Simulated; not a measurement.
**NbTe2: equation of state with LDA**

NbTe2:

```
Te Nb
1.0
     3.72046    0.00000    0.00000
    -1.86023    3.22202    0.00000
     0.00000    0.00000    7.14827
Te Nb
2 1
Direct
  0.33333 0.66667 0.25437
  0.66667 0.33333 0.74563
  0.00000 0.00000 0.00000
```

Measurements of this composition are mostly on another form, of space group No. 12.

| Quantity | Value |
| --- | --- |
| Program | unnamed code |
| Task | equation of state |
| Functional | LDA |
| Potentials or basis | built-in PAW |
| Cutoff | 420 eV |
| Density cutoff | 1680 eV |
| k mesh | 8 × 8 × 4 |
| Occupations | fermi-dirac, width 0.05 eV |
| Spin | no spin polarisation |

```yaml
Equilibrium_volume: "26.72 Å³/atom (rough: see the caveat)"
Bulk_modulus_at_fixed_shape_and_positions: 89 GPa (rough)
```

Energy against volume, from the lowest point:
| volume (Å³/atom) | energy (meV/atom) |
| --- | --- |
| 26.849 | 0.00 |
| 27.421 | 4.69 |
| 27.992 | 15.26 |
| 28.563 | 31.07 |
| 29.134 | 51.55 |
| 29.706 | 76.18 |
| 30.277 | 104.51 |

All runs of the series together: 17 s on 2 threads of AMD EPYC 7R13 Processor (Zen 3) (shared host).

Caveat: the minimum lies near or beyond the end of the volumes run; the cell was scaled at fixed shape and fractional positions, which overstates the stiffness of a crystal with free parameters, most of all of layers and chains. The run has no spin-orbit coupling, so splittings on Te are missing.
